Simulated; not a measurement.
A crystal relaxed with r2SCAN+rVV10 in a PAW code has space group P-3m1 (No. 164) and a = 3.502 Å, c = 4.569 Å.

```csv
atom,site,x,y,z
Cd,1a,0.0000,0.0000,0.0000
H,2d,0.3333,0.6667,0.5469
Xx,2d,0.3333,0.6667,0.7582
```

The r2SCAN gap is indirect, 2.31 eV (M to Γ), below the direct gap of 2.69 eV at Γ. The HSE06 gap is indirect, 3.43 eV (M to Γ), below the direct gap of 3.85 eV at Γ. With PBE the valence top lies at M and the conduction bottom at Γ, 1.78 eV higher; the smallest vertical gap, at Γ, is 2.15 eV. Meshes: r2SCAN 12×12×6, HSE06 6×6×4, PBE 12×12×6.

Task: Which element is Xx?
A. O
B. Se
C. S
D. Te

Result: A. Xx is O: CdO2H2 (P-3m1) from a database structure. Cd is surrounded by 6 O at 2.30 Å; H is surrounded by 1 O at 0.97 Å; O is surrounded by 1 H at 0.97 Å and 3 Cd at 2.30 Å.

(Simulation; spin polarisation is off.)

The runs are scalar-relativistic, without spin-orbit coupling.

The meshes of the hybrids are coarse, so their gaps aren't converged to the digits shown.

Timing: 7 timed runs behind this (inputs of 5 atoms) took 4.4 to 56 s of wall time each (median 45 s), on 4 threads of Arm Neoverse V1. Among them: PBE band structure, 4.9 s; HSE06 single point, 56 s. This isn't a like-for-like benchmark. The hosts were shared, so the times are rough. The program was a development build.
